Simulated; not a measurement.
## ScAl: what the smearing entropy tells about the Fermi level

Computed with an electronic-structure code, DFT PBE, scalar-relativistic, plane waves, PAW.

```xyz
2
Lattice="3.3703 0.0000 0.0000 0.0000 3.3703 0.0000 0.0000 0.0000 3.3703" Properties=species:S:1:pos:R:3 pbc="T T T"
Sc    1.6852    1.6852    1.6852
Al    0.0000    0.0000    0.0000
```

| Item | Value |
| --- | --- |
| plane-wave cutoff | 420 eV |
| Γ-centred k-mesh | 12×12×12 |
| spin treatment | unpolarised |

The same metal under several smearings of width σ, on one mesh. F is the free energy, TS the smearing's entropy term for the cell of 2 atoms, and E = F + TS. Gaussian occupations are ½ erfc[(ε − μ)/σ], and N counts both spins.

| rule | σ (eV) | F − F(narrowest) (meV/atom) | TS (meV/cell) |
| --- | --- | --- | --- |
| Fermi–Dirac | 0.1 | -6.987 | 30.385 |
| Gaussian | 0.02 | 0.000 | 0.175 |
| Gaussian | 0.05 | -0.218 | 1.009 |
| Gaussian | 0.1 | -0.934 | 3.870 |
| Gaussian | 0.2 | -4.037 | 16.986 |

**Question.** For a density of states N (both spins) that is flat over the smeared range, TS = Nσ²/2 (Gaussian) and (π²/3)Nσ² (Fermi–Dirac). What N does each run give?

**Answer.**
| rule | σ (eV) | N (states/eV a cell) |
| --- | --- | --- |
| Fermi–Dirac | 0.1 | 0.92 |
| Gaussian | 0.02 | 0.87 |
| Gaussian | 0.05 | 0.81 |
| Gaussian | 0.1 | 0.77 |
| Gaussian | 0.2 | 0.85 |

Equal entropy needs σ_Gauss = π√(2/3) σ_FD = 2.57 σ_FD, so a Fermi–Dirac width acts like a Gaussian one 2.57 times as large. At moderate widths N lies between 0.77 and 0.92. The drift shows structure in the density of states within the smeared window (a rise with width points to a dip at the Fermi level, a fall to a peak or a steep flank), or a mesh too coarse for the narrower widths. At the narrowest widths only the few mesh levels within σ of μ count, so N can scatter there.

**Question.** To second order F = E0 − TS/2 and E = E0 + TS/2. How well does E0 = (E + F)/2 undo the smearing?

**Answer.**
| rule | σ (eV) | F − E0(narrowest) (meV/atom) | (E + F)/2 − E0(narrowest) (meV/atom) |
| --- | --- | --- | --- |
| Fermi–Dirac | 0.1 | -7.03 | 0.57 |
| Gaussian | 0.02 | -0.04 | 0.00 |
| Gaussian | 0.05 | -0.26 | -0.01 |
| Gaussian | 0.1 | -0.98 | -0.01 |
| Gaussian | 0.2 | -4.08 | 0.17 |

At Fermi–Dirac 0.1 eV the free energy is off by -7.03 meV/atom and the mean by 0.57. What remains is of order σ⁴ plus the mesh error of the narrowest run, which is no exact reference. Forces and stress are derivatives of F, not of E0, so they keep the σ² error.

8 further runs of this set aren't shown, and 1 didn't finish or converge.

The entropy points to a modest density of states at the Fermi level of ScAl, with more states a few tenths of an eV away. N rises from 0.77 to 0.85 states/eV between the two widest Gaussian runs, and the Fermi–Dirac value of 0.92 continues that rise once its broader effective window is counted. The positive residuals of the mean energy at these settings fit the same upward curvature, though they aren't independent evidence, since entropy and free energy are linked through the width. The fall from 0.87 to 0.77 at smaller widths breaks the trend and may reflect mesh sampling as much as a real narrow feature.

A shallow minimum of this kind would probably come from hybridisation between Sc d and Al sp states, which moves weight into bonding and antibonding regions and leaves fewer states between them. The entropy samples both sides of the Fermi level together, so it can't show the orbital character of the states or on which side the extra ones lie.

Timing: 5 timed runs behind this (PBE single point; inputs of 2 atoms) took 1.7 to 2.3 s of wall time each (median 1.8 s), on one thread of Arm Neoverse V2. Launch command: `dft run input.yaml --threads 1 --pin off --max-ram 2560MiB --backend cpu --events-out ev --progress --plain --runs-dir out`. The hosts were shared, and the program was a development build.
